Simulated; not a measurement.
SnPt3: distorted cells

Method: DFT PBEsol, scalar-relativistic, plane waves, PAW.

Cutoff 420 eV; k points 10×10×10 on the computed 4-atom cell (Γ-centred); Gaussian smearing, width 0.10 eV; no spin polarisation.

Reference cell:

```yaml
crystal:
  lattice:
    - [4.00000, 0.00000, 0.00000]
    - [0.00000, 4.00000, 0.00000]
    - [0.00000, 0.00000, 4.00000]
  atoms:
    - { symbol: Sn, position: [0.00000, 0.00000, 0.00000] }
    - { symbol: Pt, position: [0.00000, 0.50000, 0.50000] }
    - { symbol: Pt, position: [0.50000, 0.00000, 0.50000] }
    - { symbol: Pt, position: [0.50000, 0.50000, 0.00000] }
```

Each variant moves atoms of this cell by the vectors given, if any (Å), and then applies a symmetric strain (tensor components, Cartesian axes). The reference cell isn't relaxed at this level. Energies are per atom at zero smearing, counted from the lowest variant. Pressure is positive in compression.

1. strain (xx yy zz yz xz xy, %) 3.33 3.33 3.33 0.00 0.00 0.00
2. strain (xx yy zz yz xz xy, %) 2.33 2.33 2.33 0.00 0.00 0.00
3. strain (xx yy zz yz xz xy, %) -3.55 -3.55 -3.55 0.00 0.00 0.00
4. strain (xx yy zz yz xz xy, %) -0.62 -0.62 -0.62 0.00 0.00 0.00
5. strain (xx yy zz yz xz xy, %) 1.27 1.27 1.27 0.00 0.00 0.00
6. strain (xx yy zz yz xz xy, %) 4.14 4.14 4.14 0.00 0.00 0.00

| variant | ΔE (meV/atom) | P (GPa) | space group |
| --- | --- | --- | --- |
| 1 | 84.5 | -16.68 | Pm-3m |
| 2 | 38.1 | -12.43 | Pm-3m |
| 3 | 160.2 | 35.02 | Pm-3m |
| 4 | 0.0 | 5.71 | Pm-3m |
| 5 | 5.8 | -6.96 | Pm-3m |
| 6 | 132.1 | -19.57 | Pm-3m |

Spin–orbit coupling is left out, which can shift energies with elements as heavy as these.

Cost: 6 timed runs behind this (PBEsol single point; inputs of 4 atoms) needed 12 to 17 s of wall time each (median 16 s), on one thread (processor not recorded). Launch command: `dft run input.yaml --threads 1 --pin off --max-ram 1331MiB --backend cpu --events-out ev --progress --plain --runs-dir out`. The program was a development build.
